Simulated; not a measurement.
## SrPb₃: levels along high-symmetry lines

```
Sr Pb
1.0
     4.95500    0.00000    0.00000
     0.00000    4.95500    0.00000
     0.00000    0.00000    5.02500
Sr Pb
1 3
Direct
  0.00000 0.00000 0.00000
  0.50000 0.50000 0.00000
  0.00000 0.50000 0.50000
  0.50000 0.00000 0.50000
```

Atoms are numbered in the order listed.

The cell is COD entry 1523141, as deposited and not checked against the literature; nothing was relaxed. It is an old determination, and later ones may differ.

No spin–orbit coupling, which matters for the heavy atoms here.

All numbers below come from DFT, PBE, all-electron LAPW, scalar-relativistic.

The runs use a Γ-centred 7×7×7 k mesh, Fermi–Dirac smearing of 0.03 eV, basis error target 1 meV/atom, no spin polarisation.

Points in fractions of the reciprocal vectors of this cell: Γ (0, 0, 0), X (0, 0.5, 0), M (0.5, 0.5, 0), Z (0, 0, 0.5), R (0, 0.5, 0.5), A (0.5, 0.5, 0.5). The path joins them by straight lines in the order Γ–X–M–Γ–Z–R–A–Z–X; legs that retrace an earlier one aren't tabulated. Energies are in eV from the Fermi level.

Metal or insulator at this level of theory?

No gap opens: metallic or semimetallic.

Tabulate bands 62 to 67, counted from the lowest band of the run, along the path.


```csv
k (1/Å),point,band 62,band 63,band 64,band 65,band 66,band 67
0.00,Γ,-2.32,-2.32,1.90,1.91,1.91,2.23
0.16,,-2.26,-2.09,0.95,1.43,1.46,2.51
0.32,,-2.09,-1.55,-0.03,0.80,0.85,2.34
0.48,,-1.90,-0.90,-0.67,0.35,0.43,1.50
0.63,X,-1.81,-0.92,-0.46,0.19,0.28,0.97
0.79,,-1.73,-1.58,-0.64,0.04,1.02,1.29
0.95,,-1.53,-1.48,-0.33,-0.26,0.90,1.86
1.11,,-1.29,-0.98,-0.50,0.11,0.54,0.94
1.27,M,-1.16,-0.59,-0.59,0.34,0.34,0.40
1.49,,-1.44,-1.23,-0.39,0.32,0.46,1.31
1.72,,-1.90,-1.26,-0.12,0.20,1.33,1.43
1.94,,-2.30,-1.57,0.30,1.11,1.41,2.70
2.16,Γ,-2.32,-2.32,1.90,1.91,1.91,2.23
2.32,,-2.26,-2.18,0.95,1.45,1.45,2.51
2.48,,-2.11,-1.60,0.00,0.85,0.85,2.38
2.63,,-1.93,-0.91,-0.62,0.42,0.42,1.52
2.79,Z,-1.85,-0.84,-0.47,0.26,0.26,0.99
2.95,,-1.73,-1.58,-0.55,0.11,1.08,1.23
3.11,,-1.48,-1.40,-0.24,-0.20,1.02,1.93
3.27,,-1.18,-0.90,-0.45,0.19,0.65,1.01
3.42,R,-1.01,-0.55,-0.50,0.43,0.43,0.47
3.58,,-1.89,-1.24,-1.24,1.30,1.33,1.53
3.74,,-3.01,-2.08,-2.05,2.58,2.63,2.85
3.90,,-2.94,-2.64,-2.59,2.26,3.81,3.83
4.06,A,-2.83,-2.77,-2.77,1.96,4.27,4.34
4.28,,-2.83,-2.63,-2.39,2.49,3.16,3.42
4.51,,-2.55,-2.20,-0.89,0.91,2.02,2.69
4.73,,-1.56,-1.49,-1.02,0.81,1.10,1.21
4.95,Z,-1.85,-0.84,-0.47,0.26,0.26,0.99
5.18,,-1.83,-1.23,-0.53,0.25,0.81,1.70
5.40,,-1.80,-1.27,-0.19,0.25,1.35,1.53
5.62,,-1.80,-1.29,-0.51,0.27,0.77,1.64
5.85,X,-1.81,-0.92,-0.46,0.19,0.28,0.97
```

The run behind this (4 atoms in its input) took 2.2 min of wall time on one thread (processor not recorded). The program was a development build.
